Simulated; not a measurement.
**ZrS: from pressures at one cell to lattice constants**

```cif
data_structure
_symmetry_space_group_name_H-M 'Fm-3m'
_symmetry_Int_Tables_number 225
_cell_length_a 5.2470
_cell_length_b 5.2470
_cell_length_c 5.2470
_cell_angle_alpha 90.000
_cell_angle_beta 90.000
_cell_angle_gamma 90.000
_cell_volume 144.46
loop_
_atom_site_label
_atom_site_type_symbol
_atom_site_symmetry_multiplicity
_atom_site_Wyckoff_symbol
_atom_site_fract_x
_atom_site_fract_y
_atom_site_fract_z
_atom_site_occupancy
Zr1 Zr 4 a 0.00000 0.00000 0.00000 1
S1 S 4 b 0.50000 0.00000 0.00000 1
```

The runs use the primitive cell with vectors (0.000, 2.624, 2.624), (2.624, 0.000, 2.624), (2.624, 2.624, 0.000) Å, to which the k mesh refers.

Symmetry: Fm-3m, No. 225, cubic system. The conventional cell has a = 5.247 Å, b = 5.247 Å, c = 5.247 Å, α = 90.00°, β = 90.00°, γ = 90.00°. Zr (site symmetry m-3m) is surrounded by 6 S at 2.62 Å. S (site symmetry m-3m) has 6 Zr at 2.62 Å as nearest neighbours.

Structure from Materials Project entry mp-1925 (possibly hypothetical), not relaxed further.

All-electron LAPW, scalar-relativistic.

Sampling and basis: a Γ-centred 11×11×11 k mesh, Fermi–Dirac smearing of 0.05 eV, basis error target 0.5 meV/atom, no spin polarisation.

With PBE, a Birch–Murnaghan fit over five volumes gives V0 = 17.88 Å³/atom, B0 = 133.3 GPa and B0′ = 4.51. At the listed cell (18.06 Å³/atom) the functionals give these pressures:

```csv
functional,P (GPa)
PBE,-1.29
LDA,-8.74
PBEsol,-6.11
r²SCAN,-1.67
```

(1) Taking the stiffness at this cell, B = B0 + B0′P = 127.5 GPa, to hold for all functionals, estimate each one's zero-pressure volume for this shape.

(2) A second LDA run at V/V(cell) = 0.96 gives -3.53 GPa. Use both LDA points to improve its estimate.

Answers

(1) Murnaghan's form from the cell, V0 = V (1 − B0′P/B)^(−1/B0′), gives LDA 17.01, PBEsol 17.29, r²SCAN 17.83 Å³/atom, against 17.88 for PBE; in length, LDA -1.6 %, PBEsol -1.1 %, r²SCAN -0.1 % from PBE. Each functional's own stiffness differs, by 20 to 30 % at times, and the shifts of volume are uncertain by as much.

(2) The mean modulus over that step is −ΔP/Δln V = 127 GPa. A Murnaghan curve with the same B0′ through both points has B0 = 156 GPa and V0 = 16.92 Å³/atom, which replaces the first estimate of 17.01.

Timing: 9 timed runs behind this (inputs of 2 atoms) took 11 to 21 s of wall time each (median 13 s), on one thread of Arm Neoverse V1 (where recorded). Launch command of the longest: `dft run input.yaml --threads 1 --pin off --max-ram 2048MiB --backend cpu --events-out ev --progress --plain --runs-dir out`. Some hosts were shared, so the times are rough. The program was a development build.
